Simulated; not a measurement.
Input, command and steps of a relaxation.

```yaml
crystal:
  lattice:
    - [5.5257935975, 0.3890065077, 0.0268837296]
    - [0.4057775663, 5.4825420265, -0.1367805301]
    - [0.0262192586, -0.1280539009, 5.4103725853]
  atoms:
    - { symbol: "Y", position: [0.1634881975, 0.8751550421, 0.2065897908] }
    - { symbol: "Y", position: [0.7006851766, 0.5677323044, 0.906860865] }
    - { symbol: Si, position: [0.9003420466, 0.0656233329, 0.7284616501] }
    - { symbol: Si, position: [0.6886263824, 0.7889067893, 0.4103516753] }
    - { symbol: Si, position: [0.1885805197, 0.6363335392, 0.7050135214] }
    - { symbol: Si, position: [0.233549377, 0.3513323995, 0.0456026455] }
    - { symbol: Ru, position: [0.475894147, 0.4465240773, 0.3984008032] }
    - { symbol: Ru, position: [0.3623700229, 0.0359862514, 0.7035950964] }
    - { symbol: Ru, position: [0.64880571, 0.0892757607, 0.1160344685] }
    - { symbol: Ru, position: [0.9738392342, 0.3861418277, 0.4270674969] }
  symmetry: { detect: false }
basis:
  ecutwfc: 420
kpoints:
  mp_grid: { grid: [4, 4, 4] }
hamiltonian:
  xc: pbe
scf:
  occupations: { method: gaussian, width: 0.1 }
  lower_state_search: "off"
output:
  forces: true
  stress: true
  eigenvalues: true
relax:
  adjacent_minimum: "off"
  f_tol: 0.04
  max_steps: 25
  cell: { stress_tol: 0.3 }
```

```bash
dft run input.yaml --threads 2 --pin off --max-ram 4096MiB --backend cpu --events-out ev --progress --plain --runs-dir out
```

Method: DFT PBE, scalar-relativistic, plane waves, PAW.

Of 6 frames 6 are shown, positions in Å and forces in eV/Å; the SCF threshold varies from step to step. Steps run on the plane waves of an earlier cell, with a Pulay correction in the pressure. The basis is chosen afresh for the last frame, the zero of the energies, and can be on the way; energy and pressure step there, also at an unchanged geometry. The mark taken_back stands on steps that the optimiser undid.

```xyz
10
Lattice="5.5258 0.3890 0.0269 0.4058 5.4825 -0.1368 0.0262 -0.1281 5.4104" Properties=species:S:1:pos:R:3:forces:R:3 pbc="T T T" step=1 free_energy_over_end_meV_per_atom=2.22 pressure_GPa=0.15
Y     1.2639    4.8352    1.0024   -0.0430   -0.0290   -0.0310
Y     4.1260    3.2691    4.8476    0.0070    0.1330    0.0880
Si    5.0208    0.6167    3.9565   -0.0150    0.0440   -0.0820
Si    4.1361    4.5405    2.1308    0.0350   -0.1350    0.0680
Si    1.3188    3.4718    3.7324    0.0420    0.0300   -0.1340
Si    1.4343    2.0112    0.2050    0.0240   -0.0720    0.0550
Ru    2.8213    2.5822    2.1072   -0.0740    0.0930    0.2650
Ru    2.0354    0.2482    3.8115   -0.0480    0.0010   -0.0050
Ru    3.6244    0.7270    0.6330    0.0580    0.0660   -0.1350
Ru    5.5491    2.4412    2.2840    0.0140   -0.1320   -0.0900
10
Lattice="5.5607 0.3918 0.0137 0.4117 5.4770 -0.1142 0.0120 -0.1053 5.3831" Properties=species:S:1:pos:R:3:forces:R:3 pbc="T T T" step=2 free_energy_over_end_meV_per_atom=1.14 pressure_GPa=-0.08
Y     1.2548    4.8166    0.9979    0.0860    0.0880    0.0490
Y     4.1513    3.3337    4.8568   -0.0220   -0.1990   -0.1210
Si    5.0387    0.6411    3.9153   -0.0520    0.1730   -0.0510
Si    4.1588    4.5373    2.1405    0.0100   -0.0270    0.0380
Si    1.3105    3.4836    3.7093    0.0450   -0.0090   -0.0150
Si    1.4598    1.9999    0.2118    0.0320   -0.0850    0.0310
Ru    2.8362    2.5840    2.1277    0.0110    0.1470    0.0710
Ru    2.0246    0.2611    3.7807   -0.0500   -0.0220    0.0130
Ru    3.6581    0.7434    0.6207   -0.0440   -0.0410   -0.0540
Ru    5.5823    2.4395    2.2483   -0.0150   -0.0270    0.0400
10
Lattice="5.5538 0.4026 0.0159 0.4215 5.4815 -0.1149 0.0138 -0.1060 5.3857" Properties=species:S:1:pos:R:3:forces:R:3 pbc="T T T" step=3 free_energy_over_end_meV_per_atom=0.34 pressure_GPa=0.00
Y     1.2731    4.8314    1.0028   -0.0180    0.0000   -0.0100
Y     4.1496    3.3242    4.8514    0.0110   -0.0390    0.0040
Si    5.0259    0.6598    3.9119   -0.0320    0.0450   -0.0390
Si    4.1664    4.5467    2.1417    0.0270   -0.0120    0.0000
Si    1.3159    3.4896    3.7145    0.0190   -0.0060   -0.0170
Si    1.4641    2.0043    0.2164    0.0270   -0.0430    0.0230
Ru    2.8410    2.5981    2.1330   -0.0170    0.0830    0.0320
Ru    2.0172    0.2626    3.7852    0.0120   -0.0310   -0.0100
Ru    3.6522    0.7458    0.6189   -0.0110    0.0070   -0.0090
Ru    5.5836    2.4513    2.2542   -0.0180   -0.0030    0.0250
10
Lattice="5.5365 0.4219 0.0035 0.4380 5.5055 -0.1039 0.0004 -0.0948 5.3817" Properties=species:S:1:pos:R:3:forces:R:3 pbc="T T T" step=4 free_energy_over_end_meV_per_atom=0.41 pressure_GPa=-0.11 taken_back
Y     1.2792    4.8540    0.9849    0.0250    0.0170    0.0460
Y     4.1427    3.3475    4.8552   -0.0050    0.0290    0.0120
Si    4.9605    0.6944    3.8782   -0.0160   -0.0160    0.0030
Si    4.1850    4.5744    2.1404   -0.0500    0.0080    0.0160
Si    1.3046    3.5363    3.7054   -0.0480   -0.0740    0.1190
Si    1.4759    2.0030    0.2329   -0.0180    0.0740   -0.1220
Ru    2.8324    2.6550    2.1433    0.0110   -0.0300    0.0440
Ru    2.0219    0.2622    3.7651   -0.0330   -0.0260   -0.0370
Ru    3.6321    0.7691    0.6291    0.0700   -0.0360    0.0300
Ru    5.5697    2.4747    2.2573    0.0650    0.0530   -0.1110
10
Lattice="5.5478 0.4112 0.0127 0.4290 5.4914 -0.1119 0.0103 -0.1032 5.3816" Properties=species:S:1:pos:R:3:forces:R:3 pbc="T T T" step=5 free_energy_over_end_meV_per_atom=0.00 pressure_GPa=0.01
Y     1.2766    4.8413    0.9965   -0.0040   -0.0050   -0.0050
Y     4.1497    3.3319    4.8521    0.0010    0.0000    0.0130
Si    5.0002    0.6765    3.8942   -0.0110    0.0020   -0.0100
Si    4.1752    4.5588    2.1415    0.0100   -0.0030   -0.0040
Si    1.3121    3.5037    3.7124   -0.0110   -0.0070    0.0160
Si    1.4724    2.0026    0.2205    0.0150   -0.0050   -0.0090
Ru    2.8388    2.6237    2.1393    0.0030    0.0330    0.0010
Ru    2.0184    0.2559    3.7744   -0.0030   -0.0090   -0.0160
Ru    3.6473    0.7554    0.6239   -0.0010    0.0060    0.0050
Ru    5.5812    2.4647    2.2512    0.0010   -0.0110    0.0090
10
Lattice="5.5478 0.4112 0.0127 0.4290 5.4914 -0.1119 0.0103 -0.1032 5.3816" Properties=species:S:1:pos:R:3:forces:R:3 pbc="T T T" step=6 free_energy_over_end_meV_per_atom=0.00 pressure_GPa=0.01
Y     1.2766    4.8413    0.9965   -0.0040   -0.0050   -0.0050
Y     4.1497    3.3319    4.8521    0.0010    0.0000    0.0130
Si    5.0002    0.6765    3.8942   -0.0110    0.0020   -0.0100
Si    4.1752    4.5588    2.1415    0.0100   -0.0030   -0.0040
Si    1.3121    3.5037    3.7124   -0.0110   -0.0070    0.0160
Si    1.4724    2.0026    0.2205    0.0150   -0.0050   -0.0090
Ru    2.8388    2.6237    2.1393    0.0030    0.0330    0.0010
Ru    2.0184    0.2559    3.7744   -0.0030   -0.0090   -0.0160
Ru    3.6473    0.7554    0.6239   -0.0010    0.0060    0.0050
Ru    5.5812    2.4647    2.2512    0.0010   -0.0110    0.0090
```

The run took 57 s on 2 threads of Intel(R) Xeon(R) 6975P-C (Granite Rapids), on a shared host, peak memory 0.66 GiB.

The k mesh is coarse.